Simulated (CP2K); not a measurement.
Runs of CP2K 2026.2 on NbB2. It takes space group P6/mmm (No. 191, hexagonal). The conventional cell has a = 3.086 Å, b = 3.086 Å, c = 3.306 Å, α = 90.00°, β = 90.00°, γ = 120.00°. Around Nb (site symmetry 6/mmm) lie 12 B at 2.43 Å. B (site symmetry -6m2) has 3 B at 1.78 Å as nearest neighbours. 

| level | potentials or basis | smearing | EPS_DEFAULT | NGRIDS | points a segment of the path (NPOINTS) | bands added on the path | CUTOFF of the grids | gap on the mesh (eV) | pressure (GPa) |
| --- | --- | --- | --- | --- | --- | --- | --- | --- | --- |
| TASK | POTENTIAL_UZH Nb GTH-SCAN-q13, B GTH-SCAN-q3; TZVP-MOLOPT-SCAN-GTH basis | fermi-dirac 0.1 eV | 1.0E-9 | 5 | 6 | 6 | 675 Ry | none | (b) |
| SCAN | POTENTIAL_UZH Nb GTH-SCAN-q13, B GTH-SCAN-q3; TZVP-MOLOPT-SCAN-GTH basis | fermi-dirac 0.0259 eV | 1.0E-9 | 5 | 8 | 2 | 675 Ry | none | 4.9 |
| r2SCAN | POTENTIAL_UZH Nb GTH-SCAN-q13, B GTH-SCAN-q3; TZVP-MOLOPT-SCAN-GTH basis | fermi-dirac 0.01 eV | 1.0E-9 | 4 | 6 | 4 | 675 Ry | none | 5.8 |
| r2SCAN | POTENTIAL_UZH Nb GTH-SCAN-q13, B GTH-SCAN-q3; TZVP-MOLOPT-SCAN-GTH basis | fermi-dirac 0.1 eV | 1.0E-9 | 4 | 6 | 4 | 675 Ry | none | 5.9 |
| LDA | GTH_POTENTIALS Nb GTH-PADE-q13, B GTH-PADE-q3; TZVP-MOLOPT-PBE-GTH basis | fermi-dirac 0.0259 eV | 1.0E-9 | 4 | 8 | 2 | 450 Ry | none | -10.6 |
| LDA | GTH_POTENTIALS Nb GTH-PADE-q13, B GTH-PADE-q3; TZVP-MOLOPT-PBE-GTH basis | fermi-dirac 0.05 eV | 1.0E-10 | 5 | 8 | 6 | 450 Ry | none | (a) |

Alike in all rows: task band structure; no spin polarisation; cell as given; k mesh 10 × 10 × 8.

Estimate the missing entries.

(a) -9.8; (b) 10.0.

Caveats: the basis of atomic orbitals isn't converged, which shifts pressures, moduli and gaps; the potentials were made for another functional, which shifts forces and pressure (some runs).

A k mesh can miss the band edges, and the runs leave out spin-orbit coupling on Nb.

A gap of «none» marks a metal or a gap under the smearing width.

Not every run made on this cell is shown here.

Wall time of the runs with 3 atoms in the input: LDA band structure (2 runs), 1.7 to 1.8 min each; r2SCAN band structure (2 runs), 3.8 min each; SCAN band structure, 3.9 min; TASK band structure, 4.5 min. They ran on one thread of Arm Neoverse V2 or Intel Xeon 6975P-C (Granite Rapids). Launch command: `OMP_NUM_THREADS=1 cp2k.psmp -i nbb2_bands.inp -o nbb2_bands.out`. Each time covers all that its run computed. The hosts were shared with other jobs, which can slow a run.
